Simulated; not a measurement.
The system is EuCd2P2.

```
CELL_PARAMETERS angstrom
4.33973 0.00000 0.00000
-2.16986 3.75832 0.00000
0.00000 0.00000 7.13262
ATOMIC_POSITIONS crystal
Eu 0.00000 0.00000 0.00000
Cd 0.33333 0.66667 0.63841
Cd 0.66667 0.33333 0.36159
P 0.33333 0.66667 0.24703
P 0.66667 0.33333 0.75297
```

The cell is a database's computed one.

Base run:

- Program: an electronic-structure code
- Functional: PBE
- Potentials or basis: built-in PAW
- Cutoff: 420 eV (not typed: the program's choice for these potentials)
- k mesh: 7 × 7 × 4
- Occupations: fermi-dirac, width 0.05 eV
- Spin: collinear spin, random start
- Starting moments: [-3.82, 0.0, 0.0, 0.0, 0.0] μB

Its results: band gap on the k mesh none (metal or under the smearing width); pressure 0.5 GPa; largest force 0.148 eV/Å.

Problem. The run is repeated on the same cell with these changes: spin from collinear spin, random start to no spin polarisation. What comes out?

Solution. Band gap on the k mesh none (metal or under the smearing width); pressure -1.3 GPa; largest force 0.391 eV/Å.

Caveats: without U or exact exchange the f levels are misplaced, which can close gaps and shift moments and volumes; spin-orbit coupling is left out, which moves the levels of the heavy elements (some runs); a cell with one magnetic atom can't hold antiferromagnetic order, which such compounds often take (some runs).

Time and hardware: of two timed runs behind this (PBE single point; inputs of 5 atoms), the shorter needed 12 s of wall time and the longer 13 s, on 2 threads of Arm Neoverse V2. Launch command: `dft run input.yaml --threads 2 --pin off --max-ram 5632MiB --backend cpu --events-out ev --progress --plain --runs-dir out`. The hosts were shared with other jobs. The program was a development build.
